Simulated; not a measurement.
# One shape, several levels: CHF3 (SMILES FC(F)F)

We compute a comparison of 6 runs (BHLYP/STO-3G, PBE/STO-3G, wB97X/STO-3G, MP2/STO-3G, CCSD(T)/STO-3G, UCCSD(T)/STO-3G) of CHF3. 

Program for the calculation: unnamed code.

40 further runs of the same task are left out: 6 that didn't finish, 34 set aside as unsound or not needed.

**What is known from experiment.**

Trifluoromethane (CHF₃), free molecule: measured properties

The values refer to the CHF₃ molecule in the gas, except for one set of distances and angles taken in the dense fluid. The rotational constant perpendicular to the symmetry axis is 10348.74 MHz, from a compilation of rotational spectroscopy [11]. Reference works give the electric dipole moment as 1.651 D [10], 1.65 D [9] and 5.51 × 10⁻³⁰ C m [8], which are the same value within rounding.

For the geometry, an earlier gas-phase electron diffraction experiment, quoted in a later paper, gave C–F = 1.3284 ± 0.0031 Å, H–C = 1.091 ± 0.014 Å and an F–C–F angle of 108.58 ± 0.44° [6]. A compiled value of that angle is 108.6° [7].

The later paper itself combined neutron and hard X-ray diffraction on the fluid around its critical point, at tens of bar and between about 25 and 60 °C. It found C–F = 1.327 Å and H–C = 1.088 Å, with nonbonded distances of 2.153 Å for F···F and 1.995 Å for H···F [6]. Both bond lengths agree with the electron diffraction results within the uncertainties of the latter. The angles in the fluid, F–C–F = 108.4° and H–C–F = 111.0°, were not refined directly but derived from the maxima of the distance distributions [6]. The H–C–F angle is about half a degree wider than exact threefold symmetry would allow with that F–C–F angle, so the two are better not imposed together on a rigid model.

The compiled first ionisation energy is 13.86 eV [1]. X-ray photoelectron spectroscopy of the free molecule gives core-level binding energies of 299.1 ± 0.2 eV for C 1s, from work of 1970, and 694.1 ± 0.2 eV for F 1s [5]. The mean static polarisability, obtained from the dielectric constant, is 3.97 × 10⁻⁴⁰ C² m² J⁻¹ [8]; it includes the vibrational (atomic) contribution and is therefore larger than a purely electronic polarisability.

Two compiled standard enthalpies of formation of the gas, −697.51 kJ/mol [2] and −695.4 kJ/mol [4], differ by 2.1 kJ/mol. The CF₃ deformation ν₃ is listed at 697 cm⁻¹ [12], an old value but close to the modern one of roughly 700 cm⁻¹.

The remaining values are doubtful. An older compiled heat of formation, −164.5 kcal/mol [3], is some 7 to 9 kJ/mol less negative than the two above. The atomisation enthalpy from the same work, 444.6 kcal/mol [3], is tied to that heat of formation and is therefore likely to be about 2 kcal/mol too small. Zero-point energy, roughly 16 kcal/mol in this molecule, also lowers the atomisation enthalpy relative to a static electronic calculation. The C–F stretching mode ν₂ is listed at 1117 cm⁻¹ [12], an old value well below the modern one of roughly 1140 cm⁻¹, and is a poor reference for a computed frequency.

Sources

[1] a printed reference work, on gas-phase proton affinities and ionisation energies
[2] a printed reference work, on standard thermodynamic data of inorganic and organic substances
[3] a printed reference work, on atomization energies and formation heats of organic molecules
[4] a printed reference work, on standard thermodynamic properties of carbon compounds
[5] a printed reference work, on core-level binding energies of small gas molecules
[6] "The structure of fluid trifluoromethane and methylfluoride" (2000, arXiv:cond-mat/0006157)
[7] a printed reference work, on bond angles and electron pair repulsion in molecules
[8] a printed reference work, on molecular polarisabilities and hyperpolarisabilities of small molecules
[9] a printed reference work, on gas-phase electric dipole moments of small molecules
[10] a printed reference work, on electric dipole moments of small molecules
[11] a printed reference work, on rotational energy levels of symmetric rotor molecules
[12] a printed reference work, on photoelectron spectra of fluoromethanes and halogenated ethane

The runs below aren't set against these values.

## 1. The structure to begin with

CHF3: 5 atoms, total charge 0, spin state singlet. SMILES: `FC(F)F`. The C2–F1 distance was set to 3.328 Å, away from the relaxed value. At this shape a bond of the SMILES string is far longer than usual.

Bond lengths: C2–F3 1.331 Å, C2–F4 1.331 Å, C2–H5 1.093 Å. Angles: F3–C2–F4 108.5°, F3–C2–H5 110.4°, F4–C2–H5 110.4°.

## 2. A single-point energy at BHLYP/STO-3G (run 1)

molecule.yaml reads:

```yaml
crystal:
  periodic: [false, false, false]
  atoms:
    - symbol: F
      position_ang: [-1.700850, -0.908776, 2.687707]
    - symbol: C
      position_ang: [0.019500, 0.056360, 0.006820]
    - symbol: F
      position_ang: [1.047350, -0.773770, -0.157470]
    - symbol: F
      position_ang: [-0.772570, -0.035090, -1.059420]
    - symbol: H
      position_ang: [0.374370, 1.082210, 0.130870]
basis:
  gaussian: {orbitals: STO-3G}
hamiltonian: {xc: {name: BHLYP}}
accuracy: high
```

The run is started by

```bash
$ dft run molecule.yaml --threads 1 --pin off --max-ram 3480MiB --events-out events.jsonl --progress --plain --runs-dir runs
```

The log of the run:

```text
Warning: RAYON_NUM_THREADS=1 ignored (pool sized by the plan → 1); use --threads N
Functional definition: BHLYP
  name "BHLYP"
  parameter a = 0.5
  exchange = (1 - a)*b88_x + a*exact_x
  correlation = lyp_c
353 factors; integrals over basis functions are off by at most 4.2e-8 eV
mean field evaluation 1: about -9049.6199 eV, gradient 3.0e1 eV
mean field evaluation 2: about -8630.7312 eV, gradient 6.1e1 eV
mean field evaluation 4: about -9051.8925 eV, gradient 1.3e1 eV
mean field evaluation 8: about -9051.8926 eV, gradient 1.3e1 eV
mean field evaluation 16: about -9060.9742 eV, gradient 4.3e-4 eV
mean field evaluation 32: about -9060.9518 eV, gradient 2.1e-1 eV
mean field -9060.97419965 eV, -332.9846600884 hartree, gradient 2.1e-8 eV, S^2 0.000000; 4 other end points of the search recorded, 0 dependent functions left out
reference -9060.97421369 eV, -332.9846606041 hartree; 17, 17 occupied and 4, 4 virtual orbitals, 353 factors
Total energy: -9060.97421369 eV, -332.9846606041 hartree
```

Run time: 1.6 s. Hardware: 1 thread of Arm Neoverse V2, shared host; peak memory 0.096 GiB.

## 3. A single-point energy at PBE/STO-3G (run 2)

run.yaml reads:

```yaml
crystal:
  periodic: [false, false, false]
  atoms:
    - {symbol: F, position_ang: [-1.700850, -0.908776, 2.687707]}
    - {symbol: C, position_ang: [0.019500, 0.056360, 0.006820]}
    - {symbol: F, position_ang: [1.047350, -0.773770, -0.157470]}
    - {symbol: F, position_ang: [-0.772570, -0.035090, -1.059420]}
    - {symbol: H, position_ang: [0.374370, 1.082210, 0.130870]}
basis:
  gaussian: {orbitals: STO-3G}
hamiltonian: {xc: pbe}
accuracy: high
```

The run is started by

```bash
$ dft run run.yaml --threads 1 --pin off --max-ram 3480MiB --events-out events.jsonl --progress --plain --runs-dir runs
```

The log of the run:

```text
Warning: RAYON_NUM_THREADS=1 ignored (pool sized by the plan → 1); use --threads N
Functional definition: PBE
  name "PBE"
  parameter kappa = 0.804
  parameter beta = 0.06672455060314922
  exchange = pbe_x(kappa = kappa, mu = beta*pi^2/3)
  correlation = pbe_c(beta = beta)
353 factors; integrals over basis functions are off by at most 4.2e-8 eV
mean field evaluation 1: about -9045.2642 eV, gradient 1.4e1 eV
mean field evaluation 2: about -8619.8486 eV, gradient 6.4e1 eV
mean field evaluation 4: about -9052.9491 eV, gradient 2.4e1 eV
mean field evaluation 8: about -9052.8865 eV, gradient 2.4e1 eV
mean field evaluation 16: about -9056.8017 eV, gradient 1.5e-6 eV
mean field -9056.80165187 eV, -332.8313217856 hartree, gradient 1.8e-8 eV, S^2 0.000000; 2 other end points of the search recorded, 0 dependent functions left out
reference -9056.80165304 eV, -332.8313218286 hartree; 17, 17 occupied and 4, 4 virtual orbitals, 353 factors
Total energy: -9056.80165304 eV, -332.8313218286 hartree
```

Run time: 1.1 s. Hardware: 1 thread of Arm Neoverse V2, shared host; peak memory 0.096 GiB.

Runs 3 to 5 aren't shown in full; the table further down has their settings and results.

## 4. The energy at UCCSD(T)/STO-3G (run 6)

job.yaml reads:

```yaml
crystal:
  periodic: [false, false, false]
  atoms:
    - symbol: F
      position_ang: [-1.700850, -0.908776, 2.687707]
    - symbol: C
      position_ang: [0.019500, 0.056360, 0.006820]
    - symbol: F
      position_ang: [1.047350, -0.773770, -0.157470]
    - symbol: F
      position_ang: [-0.772570, -0.035090, -1.059420]
    - symbol: H
      position_ang: [0.374370, 1.082210, 0.130870]
basis:
  gaussian:
    orbitals: STO-3G
accuracy: high
magnetization:
  spin_polarized: true
correlation:
  method: ccsd_t
  frozen_orbitals: {C: 1, F: 1, H: 0}
scf:
  omitted_lower_state_checks: [cluster_reference, increment]
```

The run is started by

```bash
$ dft run job.yaml --threads 1 --pin off --max-ram 3480MiB --events-out events.jsonl --progress --plain --runs-dir runs
```

The log of the run:

```text
Warning: RAYON_NUM_THREADS=1 ignored (pool sized by the plan → 1); use --threads N
[... 21 lines left out ...]
4 core orbitals not correlated: weight in the atoms' cores, before any rotation towards them, 1.000 or more for the frozen orbitals, at most 0.000 for the correlated occupied ones
[... 149 lines left out ...]
Total energy: -9036.46733510 eV, -332.0840494275 hartree
Checks for a lower state left out: cluster_reference, increment
```

It took 2.1 s on 1 thread of Arm Neoverse V2, shared host.

## 5. The series

```
run            level  frozen core orbitals  energy (Eh)  wall time
  1     BHLYP/STO-3G                     –  -332.984661      1.6 s
  2       PBE/STO-3G                     –  -332.831322      1.1 s
  3     wB97X/STO-3G                     –  -333.059095      6.3 s
  4       MP2/STO-3G                     4  -332.046574     0.28 s
  5   CCSD(T)/STO-3G                     4  -332.094085      0.3 s
  6  UCCSD(T)/STO-3G                     4  -332.084049      2.1 s
```

## 6. Summary of results

| quantity | value |
| --- | --- |
| run 6: total energy | -332.08405 Eh |
| run 6: correlation energy (4 core orbitals frozen) | -98.9 mEh |
| run 6: (T) correction | -3.37 mEh |
| run 6: ⟨S²⟩ of the reference determinant | 1.005 |
| run 6: T1 diagnostic | 0.013 |

What this shows: Totals of different functionals can't be ranked against each other. In runs 4, 5 the log says that unrestricted orbitals would lower the reference, so the values rest on an unstable closed-shell determinant (other closed-shell runs at this shape may share the fault). In runs 1, 2, 3, 4, 5, 6 the basis is minimal, so the values are rough. In runs 1, 2, 3, 4, 5 a closed-shell determinant meets a far-stretched bond, which it describes badly. Spin contamination of the reference: run 6 ⟨S²⟩ = 1.00. Where it is this large, the reference is a mixture of spin states, and values that rest on it are in doubt. All runs together took 12 s, the longest 6.3 s.
